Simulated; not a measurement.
**Al3Ni2: moving one atom along a line**

Aim: for Al3Ni2, measure how stiffly atom 2 (Al) is held.

Method: DFT PBEsol, scalar-relativistic, plane waves, PAW.

1 further run of the same task is left out (set aside as unsound or not needed).

### 1 The starting structure

It takes space group P-3m1 (No. 164, trigonal). The conventional cell has a = 4.003 Å, b = 4.003 Å, c = 4.859 Å, α = 90.00°, β = 90.00°, γ = 120.00°. Al (site symmetry -3m) has 6 Ni at 2.42 Å as nearest neighbours. Around Al (site symmetry 3m) lie 5 Ni at 2.42 to 2.52 Å and 3 Al at 2.72 Å. Ni (site symmetry 3m) is surrounded by 8 Al at 2.42 to 2.52 Å and 3 Ni at 2.71 Å.

Structure file:

```
Al Ni
1.0
     4.00314    0.00000    0.00000
    -2.00157    3.46682    0.00000
     0.00000    0.00000    4.85946
Al Ni
3 2
Direct
  0.00000 0.00000 0.00000
  0.33333 0.66667 0.64778
  0.66667 0.33333 0.35222
  0.33333 0.66667 0.14557
  0.66667 0.33333 0.85443
```

It goes back to an entry of the Materials Project, which need not be the stable form.

This cell was relaxed beforehand with the same method: volume 13.49 Å³/atom, gap on the mesh none (metal).

### 2 Zero of energy

The reference gives a free energy of -13186.6991 eV, pressure 0.02 GPa, largest force 0.008 eV/Å and gap on the mesh none (metal). It was computed beforehand with the settings of the runs below.

### 3 Setting up moving one atom along a line

Atom 2 (Al) is moved by x along the Cartesian unit vector (0.000, 0.000, 1.000); the cell and all other atoms stay fixed. Forces below are components along that vector, summed over the moved atoms. In a periodic cell its images move with it.

### 4 Point x = -0.100 Å

input.yaml reads:

```yaml
crystal:
  lattice:
    - [4.0031396383, 0.0, 0.0]
    - [-2.0015698192, 3.4668206217, 0.0]
    - [0.0, 0.0, 4.8594646093]
  atoms:
    - { symbol: Al, position: [0.0, 0.0, 0.0] }
    - { symbol: Al, position: [0.3333333333, 0.6666666667, 0.6272045071] }
    - { symbol: Al, position: [0.6666666667, 0.3333333333, 0.3522170942] }
    - { symbol: Ni, position: [0.3333333333, 0.6666666667, 0.1455709071] }
    - { symbol: Ni, position: [0.6666666667, 0.3333333333, 0.8544290929] }
basis:
  ecutwfc: 420
kpoints:
  mp_grid: { grid: [12, 12, 10] }
hamiltonian:
  xc: pbesol
scf:
  occupations: { method: gaussian, width: 0.15 }
output:
  forces: true
  stress: true
  eigenvalues: true
```

Run with:

```sh
dft run input.yaml --threads 1 --pin off --max-ram 2560MiB --backend cpu --events-out ev --progress --plain --runs-dir out
```

### 5 x = 0.080 Å

Edit input.yaml of step 4 so:

```diff
@@ -7,3 +7,3 @@
     - { symbol: Al, position: [0.0, 0.0, 0.0] }
-    - { symbol: Al, position: [0.3333333333, 0.6666666667, 0.6272045071] }
+    - { symbol: Al, position: [0.3333333333, 0.6666666667, 0.6642456247] }
     - { symbol: Al, position: [0.6666666667, 0.3333333333, 0.3522170942] }
```

### 6 x = -0.060 Å

Edit input.yaml of step 5 so:

```diff
@@ -7,3 +7,3 @@
     - { symbol: Al, position: [0.0, 0.0, 0.0] }
-    - { symbol: Al, position: [0.3333333333, 0.6666666667, 0.6642456247] }
+    - { symbol: Al, position: [0.3333333333, 0.6666666667, 0.6354358666] }
     - { symbol: Al, position: [0.6666666667, 0.3333333333, 0.3522170942] }
```

### 7 x = 0.040 Å

Edit input.yaml of step 6 so:

```diff
@@ -7,3 +7,3 @@
     - { symbol: Al, position: [0.0, 0.0, 0.0] }
-    - { symbol: Al, position: [0.3333333333, 0.6666666667, 0.6354358666] }
+    - { symbol: Al, position: [0.3333333333, 0.6666666667, 0.6560142653] }
     - { symbol: Al, position: [0.6666666667, 0.3333333333, 0.3522170942] }
```

### 8 x = -0.020 Å

Edit input.yaml of step 7 so:

```diff
@@ -7,3 +7,3 @@
     - { symbol: Al, position: [0.0, 0.0, 0.0] }
-    - { symbol: Al, position: [0.3333333333, 0.6666666667, 0.6560142653] }
+    - { symbol: Al, position: [0.3333333333, 0.6666666667, 0.6436672261] }
     - { symbol: Al, position: [0.6666666667, 0.3333333333, 0.3522170942] }
```

### 9 At x = 0.100 Å

Edit input.yaml of step 8 so:

```diff
@@ -7,3 +7,3 @@
     - { symbol: Al, position: [0.0, 0.0, 0.0] }
-    - { symbol: Al, position: [0.3333333333, 0.6666666667, 0.6436672261] }
+    - { symbol: Al, position: [0.3333333333, 0.6666666667, 0.6683613045] }
     - { symbol: Al, position: [0.6666666667, 0.3333333333, 0.3522170942] }
```

### 10 At x = -0.080 Å

Edit input.yaml of step 9 so:

```diff
@@ -7,3 +7,3 @@
     - { symbol: Al, position: [0.0, 0.0, 0.0] }
-    - { symbol: Al, position: [0.3333333333, 0.6666666667, 0.6683613045] }
+    - { symbol: Al, position: [0.3333333333, 0.6666666667, 0.6313201869] }
     - { symbol: Al, position: [0.6666666667, 0.3333333333, 0.3522170942] }
@@ -23 +23,5 @@
   eigenvalues: true
+  write_density: true
+  write_potential: true
+  elf: true
+  volumetric_format: npy
```

(Steps that only read results are left out.)

What does the calculation give?

As calculated:

```
                                                        quantity        value
force constant along x, from the points at -0.020, 0 and 0.040 Å  11.43 eV/Å²
```

**Reading.** The restoring force grows by 11.43 eV/Å per Å near the site; for the mass of Al against a rigid frame that is a vibration of about 339 cm⁻¹. The undisturbed cell stays the lowest of the sampled points. Spin polarisation is off in the runs that give these values; a magnetic solution could lie lower.

Wall time of the runs with 5 atoms in the input, where recorded: PBEsol single point (8 runs), 22 to 33 s each; PBEsol cell relaxation, 57 s. They ran on one thread of Arm Neoverse V2. The times give a sense of scale, and aren't a controlled comparison. The hosts were shared, and the program was a development build.
